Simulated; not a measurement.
**Fe: the effect of starting spin order**

The system is Fe.

```xyz
1
Lattice="0.0247 1.7403 1.7688 1.7694 0.0076 1.7859 1.7913 1.7793 -0.0143" Properties=species:S:1:pos:R:3 pbc="T T T"
Fe    0.0000    0.0000    0.0000
```

This isn't the form of Fe at room conditions, which is bcc.

The cell isn't the ideal one: cell sheared at random, sigma 0.01, atoms nudged by 0.01 Å.

Alike in all runs:

- Program: an electronic-structure code
- Task: single point
- Functional: PBE
- Potentials or basis: built-in PAW
- Cutoff: 420 eV (not typed: the program's choice for these potentials)
- k mesh: 13 × 13 × 13
- Occupations: fermi-dirac, width 0.05 eV

```csv
starting spin order,spin,starting moments,energy over the lowest run (meV/atom),final net moment (μB),final largest site moment (μB)
spin off,no spin polarisation,-,?,?,?
fm,"collinear spin, ferromagnetic start",[3.0] μB,0.0,1.15,1.17
random,"collinear spin, random start",[-2.74] μB,0.0,-1.15,1.17
"ferromagnetic start, larger moments","collinear spin, ferromagnetic start",[4.5] μB,0.0,1.15,1.17
```

Problem. What does the run with starting spin order spin off give?

Solution. Energy over the lowest run 58.7 meV/atom; final net moment 0.00 μB; final largest site moment 0.00 μB.

Caveats: the moment fell far below its start of 4.5 μB, so a state of higher moment may lie lower in energy (some runs).

Time and hardware: 4 timed runs behind this (PBE single point) took 2.4 to 27 s of wall time each, on 2 threads of AMD EPYC 9B45 (Zen 5). Launch command: `dft run input.yaml --threads 2 --pin off --max-ram 5632MiB --backend cpu --events-out ev --progress --plain --runs-dir out`. The hosts were shared with other jobs. The program was a development build.
